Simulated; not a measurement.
The system is EuO.

```xyz
2
Lattice="0.0000 2.5720 2.5720 2.5720 0.0000 2.5720 2.5720 2.5720 0.0000" Properties=species:S:1:pos:R:3 pbc="T T T"
Eu    0.0000    0.0000    0.0000
O     2.5720    2.5720    2.5720
```

```yaml
Program: an electronic-structure code
Task: relaxation of cell and atoms
Functional: RPBE
Dispersion: D3(BJ)
Potentials_or_basis: built-in PAW
Cutoff: "420 eV (not typed: the program's choice for these potentials)"
k_mesh: 9 × 9 × 9
Occupations: fermi-dirac, width 0.05 eV
Spin: collinear spin, ferromagnetic start
Starting_moments: "[7.0, 0.0] μB"
```

At the start: volume 17.01 Å³/atom.

Where does the relaxation end?

It ends after 8 steps and the volume is 13.50 Å³/atom (-20.7 %); space group Fm-3m (No. 225, to 0.05 Å); moment 6.82 μB per cell.

The path:
| step | energy change (eV) | largest force (eV/Å) | volume (Å³) |
| --- | --- | --- | --- |
| 1 | 0.0000 | 0.0000 | 34.03 |
| 2 | -0.5437 | 0.0000 | 29.29 |
| 3 | -0.6131 | 0.0000 | 26.06 |
| 4 | -0.6306 | 0.0000 | 27.25 |
| 5 | -0.6317 | 0.0000 | 27.07 |
| 6 | -0.6248 | 0.0000 | 27.07 |
| 7 | -0.6251 | 0.0000 | 27.00 |
| 8 | -0.6250 | 0.0000 | 27.00 |

Final structure:
```
CELL_PARAMETERS angstrom
0.00000 2.38101 2.38101
2.38101 0.00000 2.38101
2.38101 2.38101 0.00000
ATOMIC_POSITIONS crystal
Eu 0.00000 0.00000 0.00000
O 0.50000 0.50000 0.50000
```

Caveat: the electronic state changed during the relaxation; the volume moved by over 15 %; the plane-wave basis is chosen anew once the cell has moved, so the energies of steps on either side of that aren't comparable; the pressure holds a Pulay correction of +0.4 GPa for the finite cutoff; the volume moved by -21 % from the deposited cell, more than functionals usually miss; a cell with one magnetic atom can't hold antiferromagnetic order, which such compounds often take; without U or exact exchange the f levels are misplaced, which can close gaps and shift moments and volumes; the PAW data sets come from PBE, with cores solved anew for the run's functional, which leaves a small shift of forces and pressure.

Timing: the RPBE+D3(BJ) cell relaxation behind this (2 atoms in its input) took 4.6 s (wall time) on 2 threads of AMD EPYC 9B45 (Zen 5), with a peak memory of 0.4 GiB. Launch command: `dft run input.yaml --threads 2 --pin off --max-ram 5120MiB --backend cpu --events-out ev --progress --plain --runs-dir out`. The host was shared, and the program was a development build.
